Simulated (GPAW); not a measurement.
# ZnNi (Pm-3m) in GPAW: single point with PBE

Aim: the single point of ZnNi with PBE.

Program: GPAW 26.7.0. These are calculated values, not measurements. Logs are shortened: lines on timing, memory, paths and dates and some standing lists are left out, and cuts for length are marked. The log counts tension as positive stress, the text compression.

### Step 1. Starting point

The structure is cubic, space group Pm-3m (No. 221). Conventional cell: a = 2.908 Å, b = 2.908 Å, c = 2.908 Å, α = 90.00°, β = 90.00°, γ = 90.00°. Around Zn (site symmetry m-3m) lie 8 Ni at 2.52 Å. Ni (site symmetry m-3m) is surrounded by 8 Zn at 2.52 Å.

### Step 2. Single point, PBE, collinear spin, ferromagnetic start

File run.py:

```python
from ase import Atoms
from ase.dft.bandgap import bandgap
from ase.io import write
from ase.units import GPa
from gpaw import GPAW, PW

atoms = Atoms(['Zn', 'Ni'],
              cell=[[2.9083, 0.0, 0.0],
                    [0.0, 2.9083, 0.0],
                    [0.0, 0.0, 2.9083]],
              scaled_positions=[[0.5, 0.5, 0.5],
                                [0.0, 0.0, 0.0]],
              pbc=True)
atoms.set_initial_magnetic_moments([0.0, 2.5])

calc = GPAW(mode=PW(600),
            xc='PBE',
            kpts={'size': (9, 9, 9), 'gamma': True},
            occupations={'name': 'fermi-dirac', 'width': 0.05},
            nbands=25,
            convergence={'density': 1e-05, 'energy': 1e-05},
            maxiter=150,
            txt='gpaw.txt')
atoms.calc = calc
energy = atoms.get_potential_energy()
forces = atoms.get_forces()
stress = atoms.get_stress()
calc.write('gs.gpw')
write('result.traj', atoms)
print(f'Energy: {energy:.6f} eV')
print('Forces (eV/A):')
print(forces.round(4))
print('Stress (GPa):', (stress / GPa).round(3))
print('Moments:', calc.get_magnetic_moments().round(3))
print('Fermi level:', round(calc.get_fermi_level(), 4), 'eV')
print(f'Gap: {bandgap(calc)[0]:.4f} eV, direct: {bandgap(calc, direct=True)[0]:.4f} eV')
```

Potentials or basis: GPAW PAW data sets (gpaw-data 1.2.1), pw.

Started as:

```bash
$ OMP_NUM_THREADS=1 python run.py
```

gpaw.txt:

```text
__  _  _
 | _ |_)|_||  |
 |__||  | ||/\| - 26.7.0

Input parameters:
  mode=PW(ecut=600.0),
  convergence={'density': 1e-05, 'energy': 1e-05},
  kpts=MonkhorstPack(size=(9, 9, 9), gamma=True),
  maxiter=150,
  nbands=25,
  occupations=Occupations(name='fermi-dirac', width=0.05),
  xc=XC(name='PBE')

Diagonalizing LCAO Hamiltonian
Converting LCAO to pw mode
   .------.
  /|      |
 * |      |
 | | Zn   |
 | .------.
 |/      /
 Ni-----*

Atoms  # Å, Bohr magnetons
|   | symbol |        x |        y |        z |    initial magnetic moments |
|---|--------|----------|----------|----------|-----------------------------|
| 0 |     Zn | 1.454150 | 1.454150 | 1.454150 | ( 0.0000,  0.0000,  0.0000) |
| 1 |     Ni | 0.000000 | 0.000000 | 0.000000 | ( 0.0000,  0.0000,  2.5000) |

Unit cell  # Å
| periodic |        x |        y |        z |  lengths |    angles |
|----------|----------|----------|----------|----------|-----------|
|      yes | 2.908300 | 0.000000 | 0.000000 | 2.908300 | 90.000000 |
|      yes | 0.000000 | 2.908300 | 0.000000 | 2.908300 | 90.000000 |
|      yes | 0.000000 | 0.000000 | 2.908300 | 2.908300 | 90.000000 |

Number of symmetries: 48
Symmetry operations  # r_c * U_cc + t_c -> r_c
|    | kind |            matrix            |
|----|------|------------------------------|
|  0 |  E   |  1, 0, 0,  0, 1, 0,  0, 0, 1 |
|  1 |  σ   |  1, 0, 0,  0, 1, 0,  0, 0,-1 |
|  2 |  σ   |  1, 0, 0,  0, 0, 1,  0, 1, 0 |
|  3 |  C4  |  1, 0, 0,  0, 0, 1,  0,-1, 0 |
|  4 |  C4  |  1, 0, 0,  0, 0,-1,  0, 1, 0 |
|  5 |  σ   |  1, 0, 0,  0, 0,-1,  0,-1, 0 |
|  6 |  σ   |  1, 0, 0,  0,-1, 0,  0, 0, 1 |
|  7 |  C2  |  1, 0, 0,  0,-1, 0,  0, 0,-1 |
|  8 |  σ   |  0, 1, 0,  1, 0, 0,  0, 0, 1 |
|  9 |  C2  |  0, 1, 0,  1, 0, 0,  0, 0,-1 |
| 10 |  C3  |  0, 1, 0,  0, 0, 1,  1, 0, 0 |
| 11 |  S6  |  0, 1, 0,  0, 0, 1, -1, 0, 0 |
| 12 |  S6  |  0, 1, 0,  0, 0,-1,  1, 0, 0 |
| 13 |  C3  |  0, 1, 0,  0, 0,-1, -1, 0, 0 |
| 14 |  C4  |  0, 1, 0, -1, 0, 0,  0, 0, 1 |
| 15 |  S4  |  0, 1, 0, -1, 0, 0,  0, 0,-1 |
| 16 |  C3  |  0, 0, 1,  1, 0, 0,  0, 1, 0 |
| 17 |  S6  |  0, 0, 1,  1, 0, 0,  0,-1, 0 |
| 18 |  σ   |  0, 0, 1,  0, 1, 0,  1, 0, 0 |
| 19 |  C4  |  0, 0, 1,  0, 1, 0, -1, 0, 0 |
| 20 |  C2  |  0, 0, 1,  0,-1, 0,  1, 0, 0 |
| 21 |  S4  |  0, 0, 1,  0,-1, 0, -1, 0, 0 |
| 22 |  S6  |  0, 0, 1, -1, 0, 0,  0, 1, 0 |
| 23 |  C3  |  0, 0, 1, -1, 0, 0,  0,-1, 0 |
| 24 |  S6  |  0, 0,-1,  1, 0, 0,  0, 1, 0 |
| 25 |  C3  |  0, 0,-1,  1, 0, 0,  0,-1, 0 |
| 26 |  C4  |  0, 0,-1,  0, 1, 0,  1, 0, 0 |
| 27 |  σ   |  0, 0,-1,  0, 1, 0, -1, 0, 0 |
| 28 |  S4  |  0, 0,-1,  0,-1, 0,  1, 0, 0 |
| 29 |  C2  |  0, 0,-1,  0,-1, 0, -1, 0, 0 |
| 30 |  C3  |  0, 0,-1, -1, 0, 0,  0, 1, 0 |
| 31 |  S6  |  0, 0,-1, -1, 0, 0,  0,-1, 0 |
| 32 |  C4  |  0,-1, 0,  1, 0, 0,  0, 0, 1 |
| 33 |  S4  |  0,-1, 0,  1, 0, 0,  0, 0,-1 |
| 34 |  S6  |  0,-1, 0,  0, 0, 1,  1, 0, 0 |
| 35 |  C3  |  0,-1, 0,  0, 0, 1, -1, 0, 0 |
| 36 |  C3  |  0,-1, 0,  0, 0,-1,  1, 0, 0 |
| 37 |  S6  |  0,-1, 0,  0, 0,-1, -1, 0, 0 |
| 38 |  σ   |  0,-1, 0, -1, 0, 0,  0, 0, 1 |
| 39 |  C2  |  0,-1, 0, -1, 0, 0,  0, 0,-1 |
| 40 |  σ   | -1, 0, 0,  0, 1, 0,  0, 0, 1 |
| 41 |  C2  | -1, 0, 0,  0, 1, 0,  0, 0,-1 |
| 42 |  C2  | -1, 0, 0,  0, 0, 1,  0, 1, 0 |
| 43 |  S4  | -1, 0, 0,  0, 0, 1,  0,-1, 0 |
| 44 |  S4  | -1, 0, 0,  0, 0,-1,  0, 1, 0 |
| 45 |  C2  | -1, 0, 0,  0, 0,-1,  0,-1, 0 |
| 46 |  C2  | -1, 0, 0,  0,-1, 0,  0, 0, 1 |
| 47 |  i   | -1, 0, 0,  0,-1, 0,  0, 0,-1 |

BZ-sampling:
  Number of BZ points: 729
  Number of IBZ points: 35

  Monkhorst-Pack size: [9, 9, 9]
  Monkhorst-Pack shift: [0, 0, 0]

K-points  # in reciprocal-cell coordinates
|     |                                coordinates |     weight |
|-----|--------------------------------------------|------------|
|   0 | (  0.00000000,   0.00000000,   0.00000000) | 0.00137174 |
|   1 | (  0.11111111,   0.00000000,   0.00000000) | 0.00823045 |
|   2 | (  0.11111111,   0.11111111,   0.00000000) | 0.01646091 |
|   3 | (  0.11111111,   0.11111111,   0.11111111) | 0.01097394 |
|   4 | (  0.22222222,   0.00000000,   0.00000000) | 0.00823045 |
|   5 | (  0.22222222,   0.11111111,   0.00000000) | 0.03292181 |
|   6 | (  0.22222222,   0.11111111,   0.11111111) | 0.03292181 |
|   7 | (  0.22222222,   0.22222222,   0.00000000) | 0.01646091 |
|   8 | (  0.22222222,   0.22222222,   0.11111111) | 0.03292181 |
|   9 | (  0.22222222,   0.22222222,   0.22222222) | 0.01097394 |
| ... |                                            |            |
|  34 | (  0.44444444,   0.44444444,   0.44444444) | 0.01097394 |

Plane wave coefficients: 843
Cutoff: 600.0 eV

Spin-components: 2 (collinear spins)
Bands:           25
Projectors:      12
Spin-degeneracy: 1
Datatype:        complex128

Parallelization:
  kpt:    1
  domain: 1
  band:   1

Density:
  Valence electrons: 28.0
  Components: 2
  Grid points: [18 18 18]
  Charge: 0.0  # |e|

Potential:
  Grid points: [18 18 18]

species:
  Zn:
    name:    Zinc
    Z:       30.0
    valence: 12
    core:    18
    charge:  0.0  # [|e|]
    compensation charges:
      type: gauss
      rc: 0.37  # [Å]
      lmax: 2
    cutoffs:
      filter: 2.14  # [Å]
      core: 2.28  # [Å]
    projectors
    | kind |    occ | energy [eV] | rcut [Å] |
    |------|--------|-------------|----------|
    |   4s |  2.000 |      -5.977 |    1.286 |
    |   4p |  0.000 |      -1.117 |    1.270 |
    |   3d | 10.000 |     -10.142 |    1.180 |
    |    s |        |      21.234 |    1.286 |
    |    p |        |      26.095 |    1.270 |
    |    d |        |      17.070 |    1.180 |

    Using partial waves for Zn as LCAO basis

  Ni:
    name:    Nickel
    Z:       28.0
    valence: 16
    core:    12
    charge:  0.0  # [|e|]
    compensation charges:
      type: gauss
      rc: 0.36  # [Å]
      lmax: 2
    cutoffs:
      filter: 2.14  # [Å]
      core: 1.98  # [Å]
    projectors
    | kind |    occ | energy [eV] | rcut [Å] |
    |------|--------|-------------|----------|
    |   4s |  2.000 |      -5.642 |    1.164 |
    |   3p |  6.000 |     -71.394 |    1.207 |
    |   4p |  0.000 |      -1.226 |    1.207 |
    |   3d |  8.000 |      -8.875 |    1.138 |
    |    s |        |      21.570 |    1.164 |
    |    d |        |      18.337 |    1.138 |

    Using partial waves for Ni as LCAO basis

Reference energy: -90229.325100  # eV

eigensolver:
  PPCG
  Converge bands: occupied
  niter=2

density mixing:
  MSR1-Mixer
  Pratt-step length: 0.05
  Maximum mixing coefficient: 0.75
  Old densities: 10
  SVD Regularization: 0.005
  Good broyden scale: 1.0
  Trust region scale: 1.0
  Backstep threshold: 4.0
  History deletion threshold: 6.0
  Fourier metric: weight=20.0, sigma=0.015

occupation numbers:
  Fermi-Dirac:
    width: 0.0500  # eV

poisson solver:
  ecut: 4800.0  # eV

xc functional:
  name: PBE with 2 nearest neighbor stencil

convergence criteria:
- Maximum integral of absolute [dens]ity change: 1e-05 electrons / valence electron
- Maximum [total energy] change in last 3 cyles: 1e-05 eV / valence electron
- Maximum integral of absolute [eigenst]ate change: 4e-08 eV^2 / valence electron
maximum number of iterations: 150

SCF iterations
|iter     | |      energy | eigst |  dens |  magmom |
|---------|-|-------------|-------|-------|---------|
|iter:   1| |  -14.774128 | +0.12 |       |  +2.4686|
|iter:   2| |  -11.486022 | -2.02 | -0.69 |  +2.3541|
|iter:   3| |   -9.167895 | -0.96 | -0.77 |  +1.5623|
|iter:   4| |   -8.802719 | -1.83 | -1.09 |  +1.3168|
|iter:   5| |   -8.935027 | -2.68 | -1.30 |  +0.6894|
|iter:   6| |   -8.955493 | -2.65 | -1.64 |  +0.2014|
|iter:   7| |   -8.949568 | -3.88 | -1.95 |  +0.0819|
|iter:   8| |   -8.949336 | -4.08 | -2.28 |  +0.1230|
|iter:   9| |   -8.949513c| -5.10 | -2.80 |  +0.1348|
|iter:  10| |   -8.949423c| -5.38 | -3.15 |  +0.1291|
|iter:  11| |   -8.949332c| -6.41 | -3.52 |  +0.1208|
|iter:  12| |   -8.949185c| -6.12 | -3.71 |  +0.1086|
|iter:  13| |   -8.949033 | -6.39 | -3.89 |  +0.0965|
|iter:  14| |   -8.948916c| -6.49 | -4.08 |  +0.0869|
|iter:  15| |   -8.948852c| -7.23 | -4.61 |  +0.0816|
|iter:  16| |   -8.948862c| -8.50c| -5.03c|  +0.0822|

Converged in 16 steps
Energy contributions relative to reference atoms: (reference = -90229.325100)

Energy contributions:
  Kinetic:           5.796483
  Coulomb:          -1.810240
  Zero:              0.061430
  External:          0.000000
  Xc:              -12.990666
  Entropy:          -0.011738
  Spinorbit:         0.000000
  ----------------------------
  Free energy:      -8.954731
  Extrapolated:     -8.948862

dipole moment: (-5.859472, -5.859472, -5.859472)  # |e|*Ang

Total magnetic moment: (0.000000, 0.000000, 0.082226)

Local magnetic moments
|        x |        y |        z |
|----------|----------|----------|
| 0.000000 | 0.000000 | 0.000303 |  # Zn   0
| 0.000000 | 0.000000 | 0.083107 |  # Ni   1

Fermi level: 7.739
Eigenvalues  # (at kpt = [0.000, 0.000, 0.000])
| band index |      eig [eV] | occ [0-1] |      eig [eV] | occ [0-1] |
|------------|---------------|-----------|---------------|-----------|
|          0 |       -55.627 |     1.000 |       -55.532 |     1.000 |
|        ... |               |           |               |           |
|          6 |         1.009 |     1.000 |         1.009 |     1.000 |
|          7 |         1.009 |     1.000 |         1.009 |     1.000 |
|          8 |         1.009 |     1.000 |         1.009 |     1.000 |
|          9 |         5.538 |     1.000 |         5.649 |     1.000 |
|         10 |         5.538 |     1.000 |         5.649 |     1.000 |
|         11 |         6.811 |     1.000 |         6.862 |     1.000 |
[... 8 lines left out ...]
|         20 |        31.811 |     0.000 |        31.808 |     0.000 |
|         21 |        31.811 |     0.000 |        31.808 |     0.000 |
|        ... |               |           |               |           |
|         24 |        34.104 |     0.000 |        34.124 |     0.000 |

No gap
No difference between direct/indirect transitions

Forces  # eV/Ang
|        x |        y |        z |
|----------|----------|----------|
| -0.00000 | -0.00000 |  0.00000 |  # Zn   0
| -0.00000 | -0.00000 | -0.00000 |  # Ni   1

Stress tensor  # eV/Ang^3
|        x |        y |        z |
|----------|----------|----------|
| 0.014087 | 0.000000 | 0.000000 |
| 0.000000 | 0.014087 | 0.000000 |
| 0.000000 | 0.000000 | 0.014087 |

# Writing to gs.gpw (mode='')
```

Run time: 55 s. Hardware: 1 thread of Arm Neoverse V1, shared host; peak memory 0.16 GiB.

Results:

| Property | Result |
| --- | --- |
| Free energy | -8.9547 eV |
| Pressure | -2.3 GPa |
| Band gap on the k mesh | none (metal or under the smearing width) |
| Net moment | 0.08 μB per cell |
| Site moments | Zn +0.00; Ni +0.08 μB |

Levels at points of the mesh, in eV from the Fermi level:
Spin up:
```tsv
k point	band 11	band 12	band 13	band 14	band 15	band 16	band 17	band 18
(0.00, 0.00, 0.00)	-2.20	-0.93	-0.93	-0.93	7.04	7.04	7.04	12.45
```
Spin down:
```csv
k point,band 10,band 11,band 12,band 13,band 14,band 15,band 16,band 17,band 18,band 19
"(0.00, 0.00, 0.00)",-2.09,-2.09,-0.88,-0.88,-0.88,7.04,7.04,7.04,12.47,12.47
```

Caveat: the stock nickel data set gives pressures a few GPa off other programs.
